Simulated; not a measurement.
Below is a relaxed structure of HfZrC2. It was relaxed at this level from a Materials Project cell.

Method: DFT PBE, scalar-relativistic, plane waves, PAW. Cutoff 420 eV, Γ-centred mesh, Gaussian smearing, no spin polarisation.

```
Zr Hf C
1.0
     3.30920    0.00000    0.00000
     0.00000    3.30920    0.00000
     0.00000    0.00000    4.67967
Zr Hf C
1 1 2
Direct
  0.50000 0.50000 0.50000
  0.00000 0.00000 0.00000
  0.00000 0.00000 0.50000
  0.50000 0.50000 0.00000
```

Energies over the elements count from the elements' standard structures at the same level, with no fitted energy shifts.

(1) What space group does it have?

(2) What is its formation energy per atom?

(3) Is it a metal?

Results:

(1) P4/mmm (No. 123), with Zr and Hf ordered on rock salt sites. Conventional cell: a = 3.309 Å, c = 4.680 Å. Around Zr lie 6 C at 2.34 Å, 8 Hf at 3.31 Å and 4 Zr at 3.31 Å; around Hf lie 6 C at 2.34 Å, 8 Zr at 3.31 Å and 4 Hf at 3.31 Å; around C on its first site lie 2 Hf at 2.34 Å and 4 Zr at 2.34 Å; C on its second site has 2 Zr at 2.34 Å and 4 Hf at 2.34 Å.

(2) −0.89 eV/atom. A negative formation energy is needed for stability but isn't enough: competing phases decide.

(3) Yes, bands cross the Fermi level on the 14×14×10 mesh.

The last run used a 14×14×10 mesh (in the run's order of axes) for its 4-atom cell and Gaussian smearing of 0.10 eV. These runs have no spin–orbit coupling, which can matter for Hf. The reference form of C is held partly by dispersion forces, which this level lacks. A later test with randomly moved atoms came back to the same energy, though modes that don't fit the test's cell weren't probed.

Wall-clock times with 4 atoms in the input, where recorded: PBE single point (2 runs), 2.4 to 9.1 s each; PBE cell relaxation, 92 s. They ran on one thread of Arm Neoverse V1. Launch command: `dft run input.yaml --threads 1 --pin off --max-ram 2560MiB --backend cpu --events-out ev --progress --plain --runs-dir out`. The times give a sense of scale, and aren't a controlled comparison. The hosts were shared, so the times are rough. The program was a development build.
